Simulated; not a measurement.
**TlBr under changes of volume**

One of the cells (31.522 Å³/atom); the others are scaled copies at fixed shape and fractional positions:

```
CELL_PARAMETERS angstrom
3.98000 0.00000 0.00000
0.00000 3.98000 0.00000
0.00000 0.00000 3.98000
ATOMIC_POSITIONS crystal
Tl 0.00000 0.00000 0.00000
Br 0.50000 0.50000 0.50000
```

* Program: an electronic-structure code
* Functional: PBE
* Potentials or basis: all-electron LAPW, scalar-relativistic
* Cutoff: 148 eV (chosen from the basis error)
* Basis error allowed: 0.0005 eV/atom
* k mesh: 7 × 7 × 7
* Occupations: fermi-dirac, width 0.05 eV
* Spin: no spin polarisation

| volume (Å³/atom) | energy over the lowest point (meV/atom) | pressure (GPa) | gap on the mesh (eV) |
| --- | --- | --- | --- |
| 29.631 | ? | ? | ? |
| 30.262 | 20.37 | 2.4 | 2.23 |
| 30.892 | 12.21 | 1.8 | 2.26 |
| 31.522 | 6.33 | 1.2 | 2.29 |
| 32.153 | 2.48 | 0.7 | 2.32 |
| 32.783 | 0.44 | 0.3 | 2.35 |
| 33.414 | 0.00 | -0.1 | 2.37 |

Question: What does the run at 29.631 Å³/atom give?

Answer: Energy over the lowest point 31.09 meV/atom; pressure 3.1 GPa; gap on the mesh 2.20 eV.

Worked out: A Birch-Murnaghan fit of order 3 (a polynomial in V^(-2/3)) to the other rows has its minimum at 33.28 Å³/atom with B0 = V·E''(V) = 19.6 GPa and B' = 5.2. It gives 31.13 meV/atom at 29.631 Å³/atom, against the run's 31.09, and -dE/dV = 3.1 GPa, against 3.1. A straight line through the other rows of the gap, of slope 1.44 eV per unit of ln V (its deformation potential), extrapolates to 2.20 eV, against the run's 2.20.

Energies are extrapolated to zero smearing.

Caveats: spin-orbit coupling is left out, which as a rule narrows the gap of such compounds by several tenths of an eV; an odd mesh through Γ misses points on the zone boundary, where band edges often lie.

Timing: 6 timed runs behind this (PBE single point; inputs of 2 atoms) took 9.7 to 15 s of wall time each (median 12 s), on one thread of Intel Xeon Platinum 8259CL (Skylake/Cascade Lake). Launch command: `dft run input.yaml --threads 1 --pin off --max-ram 3072MiB --backend cpu --events-out ev --progress --plain --runs-dir out`. The hosts were shared with other jobs. The program was a development build.
